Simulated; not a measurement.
Runs of the program on SrCd. The structure is cubic, space group Pm-3m (No. 221). Conventional cell: a = 4.003 Å, b = 4.003 Å, c = 4.003 Å, α = 90.00°, β = 90.00°, γ = 90.00°. Around Cd (site symmetry m-3m) lie 8 Sr at 3.47 Å. Sr (site symmetry m-3m) has 8 Cd at 3.47 Å as nearest neighbours.

```tsv
level	cutoff (eV)	gap on the mesh (eV)	pressure (GPa)	relaxed volume (Å³/atom)
PBE	420	none	0.0	33.92
PBEsol	420	none	0.0	31.75
r2SCAN	500	none	0.0	(b)
LDA	420	none	0.0	30.00
RPBE	420	none	0.0	36.02
revPBE	420	none	0.0	35.47
BLYP	420	none	0.0	(a)
```

Alike in all rows: task relaxation of cell and atoms; potentials or basis built-in PAW; no spin polarisation; cell relaxed; k mesh 7 × 7 × 7; smearing fermi-dirac 0.05 eV.

Problem. Fill in the values left out.

Solution. (a) 35.74; (b) 33.24.

Caveats: the plane-wave basis is chosen anew once the cell has moved, so the energies of steps on either side of that aren't comparable; the PAW data sets come from PBE, with cores solved anew for the run's functional, which leaves a small shift of forces and pressure (some runs).

A k mesh can miss the band edges, and the runs leave out spin-orbit coupling on Cd, Sr.

A gap of «none» marks a metal or a gap under the smearing width.

Wall times with 2 atoms in the input: PBEsol cell relaxation, 3.2 s; PBE cell relaxation, 3.5 s; LDA cell relaxation, 3.8 s; revPBE cell relaxation, 4.2 s; RPBE cell relaxation, 4.2 s; BLYP cell relaxation, 4.7 s; r2SCAN cell relaxation, 8 s. They ran on 2 threads of Arm Neoverse V2. This isn't a like-for-like benchmark. The hosts were shared, so the times are rough. The program was a development build.
